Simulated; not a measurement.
Set up this calculation, as the native input.

| Item | Value |
| --- | --- |
| Task | band structure |
| Functional | PBE |
| Potentials or basis | built-in PAW |
| Cutoff | 420 eV (not typed: the program's choice for these potentials) |
| k mesh | 7 × 7 × 7 |
| Occupations | fermi-dirac, width 0.05 eV |
| Spin | no spin polarisation |
| Path | [["G", "L", "B1"], ["B", "Z", "G", "X"], ["Q", "F", "P1", "Z"], ["L", "P"]] |
| Points for each segment of the path | 14 |

MoSe2:

```
Mo Se
1.0
     1.66007    0.95844    6.85979
    -1.66007    0.95844    6.85979
     0.00000   -1.91688    6.85979
Mo Se
1 2
Direct
  0.66676 0.66676 0.66676
  0.25306 0.25306 0.25306
  0.41384 0.41384 0.41384
```

Measurements of this composition are mostly on another form, of space group No. 194.

These files were run (other wordings do the same):

input.yaml

```yaml
crystal:
  lattice:
    - [1.6600684646, 0.9584409749, 6.859786385]
    - [-1.6600684646, 0.9584409749, 6.859786385]
    - [0.0, -1.9168819498, 6.859786385]
  atoms:
    - { symbol: Mo, position: [0.66675996, 0.66675996, 0.66675996] }
    - { symbol: Se, position: [0.25306245, 0.25306245, 0.25306245] }
    - { symbol: Se, position: [0.41384459, 0.41384459, 0.41384459] }
hamiltonian:
  xc: pbe
  pseudopotentials: { kind: paw }
kpoints:
  mp_grid: { grid: [7, 7, 7] }
  band_path:
    path:
      - [[0.0, 0.0, 0.0], [0.5, 0.0, 0.0], [0.5, 0.1796808914, -0.1796808914]]
      - [[0.8203191086, 0.5, 0.1796808914], [0.5, 0.5, 0.5], [0.0, 0.0, 0.0], [0.3398404457, 0.0, -0.3398404457]]
      - [[0.6601595543, 0.3398404457, 0.0], [0.5, 0.5, 0.0], [0.6601595543, 0.6601595543, 0.1796808914], [0.5, 0.5, 0.5]]
      - [[0.5, 0.0, 0.0], [0.8203191086, 0.3398404457, 0.3398404457]]
    npoints: 14
scf:
  occupations: { method: fermi_dirac, width: 0.05 }
  n_extra_bands: 7
output:
  forces: true
  stress: true
  eigenvalues: true
  fatbands: true
```

Potentials or basis: built-in PAW.

The run is started by

```sh
$ dft run input.yaml --threads 2 --pin off --max-ram 5632MiB --backend cpu --events-out ev --progress --plain --runs-dir out
```

It gave:

```yaml
Pressure: 1.4 GPa
Largest_force: 0.220 eV/Å
Band_gap_on_the_k_mesh: 1.26 eV, indirect (least direct gap 1.77 eV)
Band_gap_along_the_path: 1.13 eV, indirect (least direct gap 1.43 eV)
```

Caveat: the k mesh misses the band edges, so the gap on the mesh is wider than the one along the path.

Run time: 12 s on 2 threads of Arm Neoverse V2 (shared host), peak memory 0.39 GiB.
